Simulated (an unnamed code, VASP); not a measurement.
**Two plane-wave programs on EuO**

```xyz
2
Lattice="0.0000 2.5720 2.5720 2.5720 0.0000 2.5720 2.5720 2.5720 0.0000" Properties=species:S:1:pos:R:3 pbc="T T T"
Eu    0.0000    0.0000    0.0000
O     2.5720    2.5720    2.5720
```

Alike in both runs: task single point; functional PBEsol; k mesh 9 × 9 × 9; occupations gaussian, width 0.1 eV; collinear spin, ferromagnetic start.

|  | VASP | unnamed code |
| --- | --- | --- |
| version | VASP 6.6.1 | unnamed code |
| potentials or method | VASP PAW PBE potentials, release 64 (Eu, O) | unnamed-code PAW |
| plane-wave cutoff (eV) | 520 | 420 |
| valence electrons in the cell | 23 | 23 |

The unnamed code gave:

* gap on the k mesh at the Fermi level (eV): none
* pressure (GPa): -9.1
* net moment per atom (μB): 3.49
* size of the moment on the site where the two differ most (μB): 0.08

Question: Estimate VASP's values.

Answer: gap on the k mesh at the Fermi level (eV): none; pressure (GPa): -9.3; net moment per atom (μB): 3.48; size of the moment on the site where the two differ most (μB): 0.10.

Site moments also hang on the region over which each program counts them. A gap of «none» marks a metal or a gap that the smearing closes. The functional is the same, so the differences come from potentials, cutoffs and numerics.

Caveats: spin-orbit coupling is left out, which moves the levels of the heavy elements; a cell with one magnetic atom can't hold antiferromagnetic order, which such compounds often take; without U or exact exchange the f levels are misplaced, which can close gaps and shift moments and volumes; the PAW data sets were made with another functional, which shifts forces and pressure a little (VASP); the pressure holds a Pulay correction of +0.5 GPa for the finite cutoff (unnamed code); the PAW data sets come from PBE, with cores solved anew for the run's functional, which leaves a small shift of forces and pressure (unnamed code). With open d or f shells a metallic result of PBEsol can be an artefact of self-interaction; +U or a hybrid may open a gap. The state reached can hang on the start; a lower one may exist.

How long it took:

|  | VASP | unnamed code |
| --- | --- | --- |
| wall time | not given | 2.1 s |
| run on | 1 core | 2 threads |
| processor | Intel Xeon Platinum 8488C (Sapphire Rapids) | Intel Xeon Platinum 8375C (Ice Lake) |
| launch command | `python run.py` | `dft run input.yaml --threads 2 --pin off --max-ram 5632MiB --backend cpu --events-out ev --progress --plain --runs-dir out` |

Each time is that of a single run on a shared host, so it is rough. A time includes anything else that the run computed. The unnamed code was a development build.
